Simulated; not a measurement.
**Response of HgSe to small distortions**

```yaml
crystal:
  lattice:
    - [0.00000, 3.03600, 3.03600]
    - [3.03600, 0.00000, 3.03600]
    - [3.03600, 3.03600, 0.00000]
  atoms:
    - { symbol: Hg, position: [0.00000, 0.00000, 0.00000] }
    - { symbol: Se, position: [0.75000, 0.75000, 0.75000] }
```

Atoms are numbered in the order listed.

The cell is COD entry 1538962, as deposited and not checked against the literature; nothing was relaxed.

Spin–orbit coupling is left out, though it moves levels of the heavy atoms by tenths of an eV or more.

Level of theory: DFT, PBEsol, all-electron PAW with datasets made for the crystal, scalar-relativistic.

Settings: a Γ-centred 9×9×9 k mesh, Fermi–Dirac smearing of 0.02 eV, cutoff 240 eV (chosen by the program for this cell), no spin polarisation.

The unchanged cell is at 1.68 GPa.

In a metal, stresses and small energies carry noise from the k mesh.

x, y and z are the Cartesian axes of the cell as listed; fractional coordinates follow a strain, and an engineering shear is twice the off-diagonal strain component.

Q: One change gave: energy change +1 meV/atom; stress change (xx, yy, zz, yz, xz, xy) 0.03, 0.03, 0.03, 0.49, 0.49, 0.49 GPa, compression positive; change of the force on Hg1 (0.063, 0.063, 0.063) eV/Å. Which change was it?
A. equal xy, yz and zx engineering shear strains of +2 %
B. equal xy, yz and zx engineering shear strains of +1 %
C. equal xy, yz and zx engineering shear strains of -2 %
D. equal xy, yz and zx engineering shear strains of -1 %

A: D. For equal xy, yz and zx engineering shear strains of -2 %: energy change +5 meV/atom; stress change (xx, yy, zz, yz, xz, xy) 0.12, 0.12, 0.12, 1.00, 1.00, 1.00 GPa, compression positive; change of the force on Hg1 (0.134, 0.134, 0.134) eV/Å. For equal xy, yz and zx engineering shear strains of +1 %: energy change +1 meV/atom; stress change (xx, yy, zz, yz, xz, xy) 0.03, 0.03, 0.03, -0.47, -0.47, -0.47 GPa, compression positive; change of the force on Hg1 (-0.056, -0.056, -0.056) eV/Å. For equal xy, yz and zx engineering shear strains of +2 %: energy change +5 meV/atom; stress change (xx, yy, zz, yz, xz, xy) 0.11, 0.11, 0.11, -0.91, -0.91, -0.91 GPa, compression positive; change of the force on Hg1 (-0.106, -0.106, -0.106) eV/Å.

Cost: 5 timed runs behind this (inputs of 2 atoms) took 9.8 to 19 s of wall time each (median 11 s), on one thread of Arm Neoverse V2 or Intel Xeon 6975P-C (Granite Rapids). Launch command: `dft run input.yaml --threads 1 --pin off --max-ram 3072MiB --backend cpu --events-out ev --progress --plain --runs-dir out`. The hosts were shared, so the times are rough. The program was a development build.
